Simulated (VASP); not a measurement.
Input of a VASP 6.6.1 run:

File INCAR:

```
SYSTEM = CaF2
ADDGRID = .FALSE.
ALGO = Normal
EDIFF = 1E-8
ENCUT = 900
ISIF = 2
ISMEAR = 0
LASPH = .TRUE.
LCHARG = .FALSE.
LMIXTAU = .TRUE.
LREAL = .FALSE.
LWAVE = .FALSE.
METAGGA = R2SCAN
NELM = 100
PREC = Accurate
SIGMA = 0.05
```

The input KPOINTS:

```
k-points
0
G
  10 10 13
  0 0 0
```

File POSCAR:

```
CaF2
1.0
    3.7495730000      0.0000000000      0.0000000000
    0.0000000000      3.7495730000      0.0000000000
    0.0000000000      0.0000000000      3.0228940000
Ca F
1 2
Direct
    0.0161980000     -0.0140240000      0.4807780000
    0.4968080000      0.0113710000      0.0198850000
    0.0048380000      0.5174560000      0.0123870000
```

Potentials or basis: VASP PAW PBE potentials, release 64 (Ca_sv, F).

Run with:

```bash
$ cat potpaw_PBE.64/Ca_sv/POTCAR potpaw_PBE.64/F/POTCAR > POTCAR
$ mpirun -np 1 vasp_std > vasp.out
```

Problem. Estimate the largest force.

Solution. 0.608 eV/Å.

Problem. What does it give for the pressure?

Solution. -1.4 GPa.

Problem. What does it give for the band gap on the k mesh?

Solution. 5.96 eV, indirect (least direct gap 6.56 eV).

Stress tensor (GPa, compression positive):
```
-1.67  0.15 -0.66
 0.15 -1.24  0.85
-0.66  0.85 -1.37
```

Caveat: the PAW data sets were made with another functional, which shifts forces and pressure a little; an odd mesh through Γ misses points on the zone boundary, where band edges often lie.

Time and hardware: the r2SCAN single point behind this (3 atoms in its input) took 49 min (wall time) on one MPI rank of Intel Xeon Platinum 8488C (Sapphire Rapids). The host was shared with other jobs.
